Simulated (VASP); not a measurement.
# AlHO2 (Pnma) in VASP: electric field gradients with PBE

Aim: the electric field gradients of AlHO2 with PBE.

Program: VASP 6.6.1. These are calculated values, not measurements. Logs are shortened: lines on timing, memory, paths and dates and some standing lists are left out, and cuts for length are marked.

## 1. The structure

The structure is orthorhombic, space group Pnma (No. 62). Conventional cell: a = 9.336 Å, b = 2.818 Å, c = 4.328 Å, α = 90.00°, β = 90.00°, γ = 90.00°. Al (site symmetry m) has 6 O at 1.84 to 1.96 Å as nearest neighbours. H (site symmetry m) is surrounded by 1 O at 0.94 Å. O (site symmetry m) is surrounded by 1 H at 1.64 Å and 3 Al at 1.84 Å. O (site symmetry m) has 1 H at 0.94 Å as nearest neighbours.

## 2. Electric field gradients, PBE

INCAR

```
SYSTEM = AlHO2
  PREC = Accurate
  ENCUT = 520
  EDIFF = 1E-8
  ISMEAR = -1
  SIGMA = 0.02
  LREAL = Auto
  LASPH = .TRUE.
  NELM = 100
  ALGO = Fast
  ISIF = 2
  LWAVE = .FALSE.
  LCHARG = .FALSE.
  GGA = PE
  LEFG = .TRUE.
  NBANDS = 46
```

KPOINTS

```
Automatic mesh
0
G
  3 7 5
  0 0 0
```

POSCAR

```
AlHO2
1.0
    9.3360000000      0.0000000000      0.0000000000
    0.0000000000      2.8180000000      0.0000000000
    0.0000000000      0.0000000000      4.3280000000
Al H O
4 4 8
Direct
    0.8568000000      0.2500000000      0.0452000000
    0.1432000000      0.7500000000      0.9548000000
    0.6432000000      0.7500000000      0.5452000000
    0.3568000000      0.2500000000      0.4548000000
    0.1100000000      0.2500000000      0.3800000000
    0.8900000000      0.7500000000      0.6200000000
    0.3900000000      0.7500000000      0.8800000000
    0.6100000000      0.2500000000      0.1200000000
    0.1980000000      0.2500000000      0.7080000000
    0.8020000000      0.7500000000      0.2920000000
    0.3020000000      0.7500000000      0.2080000000
    0.6980000000      0.2500000000      0.7920000000
    0.0540000000      0.2500000000      0.2008000000
    0.9460000000      0.7500000000      0.7992000000
    0.4460000000      0.7500000000      0.7008000000
    0.5540000000      0.2500000000      0.2992000000
```

Potentials or basis: VASP PAW PBE potentials, release 64 (Al, H, O).

The run is started by

```bash
cat potpaw_PBE.64/Al/POTCAR potpaw_PBE.64/H/POTCAR potpaw_PBE.64/O/POTCAR > POTCAR
mpirun -np 1 vasp_std > vasp.out
```

OUTCAR:

```text
SYSTEM = AlHO2
   PREC = Accurate
   ENCUT = 520
   EDIFF = 1E-8
   ISMEAR = -1
   LREAL = Auto
   LASPH = .TRUE.
   NELM = 100
   ISIF = 2
   GGA = PE

 ion  position               nearest neighbor table
   1  0.857  0.250  0.045-  10 1.84  10 1.84  12 1.84  14 1.95  14 1.95  13 1.96   2 3.05   2 3.05
                             3 3.26   3 3.26   3 3.26   3 3.26
   2  0.143  0.750  0.955-   9 1.84   9 1.84  11 1.84  13 1.95  13 1.95  14 1.96   1 3.05   1 3.05
                             4 3.26   4 3.26   4 3.26   4 3.26
   3  0.643  0.750  0.545-  12 1.84  12 1.84  10 1.84  16 1.95  16 1.95  15 1.96   4 3.05   4 3.05
                             1 3.26   1 3.26   1 3.26   1 3.26
   4  0.357  0.250  0.455-  11 1.84  11 1.84   9 1.84  15 1.95  15 1.95  16 1.96   3 3.05   3 3.05
                             2 3.26   2 3.26   2 3.26   2 3.26
   5  0.110  0.250  0.380-  13 0.94
   6  0.890  0.750  0.620-  14 0.94
   7  0.390  0.750  0.880-  15 0.94
   8  0.610  0.250  0.120-  16 0.94
   9  0.198  0.250  0.708-   2 1.84   2 1.84   4 1.84
  10  0.802  0.750  0.292-   1 1.84   1 1.84   3 1.84
  11  0.302  0.750  0.208-   4 1.84   4 1.84   2 1.84
  12  0.698  0.250  0.792-   3 1.84   3 1.84   1 1.84
  13  0.054  0.250  0.201-   5 0.94   2 1.95   2 1.95   1 1.96
  14  0.946  0.750  0.799-   6 0.94   1 1.95   1 1.95   2 1.96
  15  0.446  0.750  0.701-   7 0.94   4 1.95   4 1.95   3 1.96
  16  0.554  0.250  0.299-   8 0.94   3 1.95   3 1.95   4 1.96

  LATTYP: Found a simple orthorhombic cell.
 ALAT       =     2.8180000000
 B/A-ratio  =     1.5358410220
 C/A-ratio  =     3.3129879347

  Lattice vectors:

 A1 = (   0.0000000000,   2.8180000000,   0.0000000000)
 A2 = (   0.0000000000,   0.0000000000,   4.3280000000)
 A3 = (   9.3360000000,   0.0000000000,   0.0000000000)

Analysis of symmetry for initial positions (statically):
=====================================================================
 Subroutine PRICEL returns:
 Original cell was already a primitive cell.

 Routine SETGRP: Setting up the symmetry group for a
 simple orthorhombic supercell.

 Subroutine GETGRP returns: Found  8 space group operations
 (whereof  2 operations were pure point group operations)
 out of a pool of  8 trial point group operations.

The static configuration has the point symmetry S_2 .
 The point group associated with its full space group is D_2h.

Analysis of symmetry for dynamics (positions and initial velocities):
=====================================================================
 Subroutine PRICEL returns:
 Original cell was already a primitive cell.

 Routine SETGRP: Setting up the symmetry group for a
 simple orthorhombic supercell.

 Subroutine GETGRP returns: Found  8 space group operations
 (whereof  2 operations were pure point group operations)
 out of a pool of  8 trial point group operations.

The dynamic configuration has the point symmetry S_2 .
 The point group associated with its full space group is D_2h.

 Subroutine INISYM returns: Found  8 space group operations
 (whereof  2 operations are pure point group operations),
 and found     1 'primitive' translations

----------------------------------------------------------------------------------------

                                     Primitive cell

  volume of cell :     113.8647

  direct lattice vectors                    reciprocal lattice vectors
     9.336000000  0.000000000  0.000000000     0.107112254  0.000000000  0.000000000
     0.000000000  2.818000000  0.000000000     0.000000000  0.354861604  0.000000000
     0.000000000  0.000000000  4.328000000     0.000000000  0.000000000  0.231053604

  length of vectors
     9.336000000  2.818000000  4.328000000     0.107112254  0.354861604  0.231053604

  position of ions in fractional coordinates (direct lattice)
     0.856800000  0.250000000  0.045200000
     0.143200000  0.750000000  0.954800000
     0.643200000  0.750000000  0.545200000
     0.356800000  0.250000000  0.454800000
     0.110000000  0.250000000  0.380000000
     0.890000000  0.750000000  0.620000000
[... 8 lines left out ...]
     0.446000000  0.750000000  0.700800000
[... 101 lines left out ...]
   PSTRESS=    0.0 pullay stress
   NELECT =      64.0000    total number of electrons
   NUPDOWN=      -1.0000    fix difference up-down
   EMIN   =  10.00;   EMAX   =-10.00  energy-range for DOS
   EFERMI =   0.00;   METHOD = LEGACY
   ISMEAR =    -1;   SIGMA  =   0.02  broadening in eV -4-tet -1-fermi 0-gaus
   EFERMI_NEDOS =   21; number of points for ismear=-14 and -15
   IALGO  =     68    algorithm
   IMIX   =      4    mixing-type and parameters
     AMIX     =   0.40;   BMIX     =  1.00
     AMIX_MAG =   1.60;   BMIX_MAG =  1.00
  volume/ion in A,a.u.               =       7.12        48.02
  Fermi-wavevector in a.u.,A,eV,Ry     =   1.351051  2.553116 24.835248  1.825339
  Thomas-Fermi vector in A             =   2.478505
   LORBIT       =      0    0 simple, 1 ext, 2 COOP (PROOUT), +10 PAW based schemes
   GGA     = PE    functional components
   LHFCALC =     F    Hartree Fock is set to
   AEXX    =    0.0000 exact exchange contribution
   IVDW    =     0    specifies the selected vdW correction
   LEPSILON=     F    determine dielectric tensor
   LRPA    =     F    only Hartree local field effects (RPA)
 non-spin polarized calculation
 RMM-DIIS sequential band-by-band and
  energy-cutoff  :      520.00
  volume of cell :      113.86
 maximum number of plane-waves:      3088
 NGX is ok and might be reduce to    70
   NGX = 35   NGY = 11   NGZ = 17

 number of electron      64.0000027 magnetization

 Free energy of the ion-electron system (eV)
  ---------------------------------------------------
  ext. energy  EPLUGINS =         0.00000000
  ---------------------------------------------------
  free energy    TOTEN  =      -103.50849377 eV

  energy without entropy =     -103.50849377  energy(sigma->0) =     -103.50849377

 E-fermi :   5.4408     XC(G=0): -11.2919

 val. band max:        4.9568298372   @ k =   0.0000   0.0000   0.0000
 cond. band min:      11.2170700225   @ k =   0.0000   0.0000   0.0000
 fundamental gap:      6.2602401853
 Fermi energy:         5.4408468790

 k-point     1 :       0.0000    0.0000    0.0000
  band No.  band energies     occupation
      1     -15.5224      2.00000
      2     -15.0995      2.00000
      3     -14.3979      2.00000
      4     -13.8882      2.00000
      5     -12.4076      2.00000
      6     -12.2377      2.00000
[... 1117 lines left out ...]
     43      17.6875      0.00000
     44      17.8601      0.00000
 [bands above 44 left out]

------------------------ aborting loop because EDIFF is reached ----------------------------------------

  FORCE on cell =-STRESS in cart. coord.  units (eV):
  Direction    XX          YY          ZZ          XY          YZ          ZX
  --------------------------------------------------------------------------------------
  -------------------------------------------------------------------------------------
  Total       12.9038683      7.9020324     19.3350794      0.0000000      0.0000000      0.0000000
  in kB      181.5688825    111.1886111    272.0617312      0.0000000      0.0000000      0.0000000
  external PRESSURE =     188.2730749 kB  Pullay stress =       0.0000000 kB

 VOLUME and BASIS-vectors are now :
 -----------------------------------------------------------------------------
  energy-cutoff  :      520.00
  volume of cell :      113.86
      direct lattice vectors                 reciprocal lattice vectors
     9.336000000  0.000000000  0.000000000     0.107112254  0.000000000  0.000000000
     0.000000000  2.818000000  0.000000000     0.000000000  0.354861604  0.000000000
     0.000000000  0.000000000  4.328000000     0.000000000  0.000000000  0.231053604

 POSITION                                       TOTAL-FORCE (eV/Angst)
 -----------------------------------------------------------------------------------
      7.99908      0.70450      0.19563         0.369470      0.000000      0.467625
      1.33692      2.11350      4.13237        -0.369470     -0.000000     -0.467625
      6.00492      2.11350      2.35963        -0.369470      0.000000      0.467625
      3.33108      0.70450      1.96837         0.369470      0.000000     -0.467625
      1.02696      0.70450      1.64464         0.746709      0.000000      3.484883
      8.30904      2.11350      2.68336        -0.746709      0.000000     -3.484883
[... 8 lines left out ...]
      4.16386      2.11350      3.03306         1.150563     -0.000000     -3.041925
      5.17214      0.70450      1.29494        -1.150563     -0.000000      3.041925
 -----------------------------------------------------------------------------------
    total drift:                                0.000000     -0.000000     -0.000000

  FREE ENERGIE OF THE ION-ELECTRON SYSTEM (eV)
  ---------------------------------------------------
  free  energy   TOTEN  =      -103.5084937661 eV

  energy  without entropy=     -103.5084937661  energy(sigma->0) =     -103.50849377

 Electric field gradients (V/A^2)
---------------------------------------------------------------------
 ion       V_xx      V_yy      V_zz      V_xy      V_xz      V_yz
---------------------------------------------------------------------
   1       9.316    -9.462     0.146    -0.000    -0.426     0.000
   2       9.316    -9.462     0.146    -0.000    -0.426     0.000
   3       9.316    -9.462     0.146     0.000     0.426    -0.000
   4       9.316    -9.462     0.146     0.000     0.426     0.000
   5      -1.430   -23.827    25.257    -0.000    32.115     0.000
   6      -1.430   -23.827    25.257     0.000    32.115     0.000
[... 8 lines left out ...]
  15       2.668   -36.852    34.184    -0.000   -53.857    -0.000
  16       2.668   -36.852    34.184     0.000   -53.857    -0.000
---------------------------------------------------------------------

 Electric field gradients after diagonalization (V/A^2)
 (convention: |V_zz| > |V_xx| > |V_yy|)
----------------------------------------------------------------------
 ion       V_xx      V_yy      V_zz     asymmetry (V_yy - V_xx)/ V_zz
----------------------------------------------------------------------
   1       9.336     0.126    -9.462       0.973
   2       9.336     0.126    -9.462       0.973
   3       9.336     0.126    -9.462       0.973
   4       9.336     0.126    -9.462       0.973
   5     -23.827   -22.864    46.690       0.021
   6     -23.827   -22.864    46.690       0.021
[... 8 lines left out ...]
  15     -37.689   -36.852    74.540       0.011
  16     -37.689   -36.852    74.540       0.011
----------------------------------------------------------------------

           NMR quadrupolar parameters

 Cq : quadrupolar parameter    Cq=e*Q*V_zz/h
 eta: asymmetry parameters     (V_yy - V_xx)/ V_zz
 Q  : nuclear electric quadrupole moment in mb (millibarn)
----------------------------------------------------------------------
 ion       Cq(MHz)       eta       Q (mb)
----------------------------------------------------------------------
   1      -0.023       0.973       1.000
   2      -0.023       0.973       1.000
   3      -0.023       0.973       1.000
   4      -0.023       0.973       1.000
   5       0.113       0.021       1.000
   6       0.113       0.021       1.000
[... 8 lines left out ...]
  15       0.180       0.011       1.000
  16       0.180       0.011       1.000
----------------------------------------------------------------------
```

Wall time 4.4 min (1 thread of Intel Xeon Platinum 8488C (Sapphire Rapids), shared host); peak memory 0.25 GiB.

Results:

```yaml
Free_energy: -103.5085 eV
Pressure: 18.8 GPa
Largest_force: 3.564 eV/Å
Band_gap_on_the_k_mesh: 6.26 eV, direct
```

Forces on the atoms (eV/Å):
```
Al   0.369  0.000  0.468
Al  -0.369  0.000 -0.468
Al  -0.369  0.000  0.468
Al   0.369  0.000 -0.468
H    0.747  0.000  3.485
H   -0.747  0.000 -3.485
H   -0.747  0.000  3.485
H    0.747  0.000 -3.485
O    0.400  0.000 -0.166
O   -0.400  0.000  0.166
O   -0.400  0.000 -0.166
O    0.400  0.000  0.166
O   -1.151  0.000 -3.042
O    1.151  0.000  3.042
O    1.151  0.000 -3.042
O   -1.151  0.000  3.042
```

Stress tensor (GPa, compression positive):
```
18.16  0.00  0.00
 0.00 11.12  0.00
 0.00  0.00 27.21
```

Electric field gradients, principal values (V/Å²):
| atom | Vxx | Vyy | Vzz |
| --- | --- | --- | --- |
| 1 Al | 0.126 | 9.336 | -9.462 |
| 2 Al | 0.126 | 9.336 | -9.462 |
| 3 Al | 0.126 | 9.336 | -9.462 |
| 4 Al | 0.126 | 9.336 | -9.462 |
| 5 H | -22.864 | -23.827 | 46.690 |
| 6 H | -22.864 | -23.827 | 46.690 |
| 7 H | -22.864 | -23.827 | 46.690 |
| 8 H | -22.864 | -23.827 | 46.690 |
| 9 O | 10.649 | 23.423 | -34.071 |
| 10 O | 10.649 | 23.423 | -34.071 |
| 11 O | 10.649 | 23.423 | -34.071 |
| 12 O | 10.649 | 23.423 | -34.071 |
| 13 O | -36.852 | -37.689 | 74.540 |
| 14 O | -36.852 | -37.689 | 74.540 |
| 15 O | -36.852 | -37.689 | 74.540 |
| 16 O | -36.852 | -37.689 | 74.540 |

Caveat: so large a pressure means that the cell lies far from this level's equilibrium, or that cutoff or potentials fall short; an odd mesh through Γ misses points on the zone boundary, where band edges often lie; forces of over 1 eV/Å show positions far from the minimum, so gaps and moduli don't describe the material at rest.
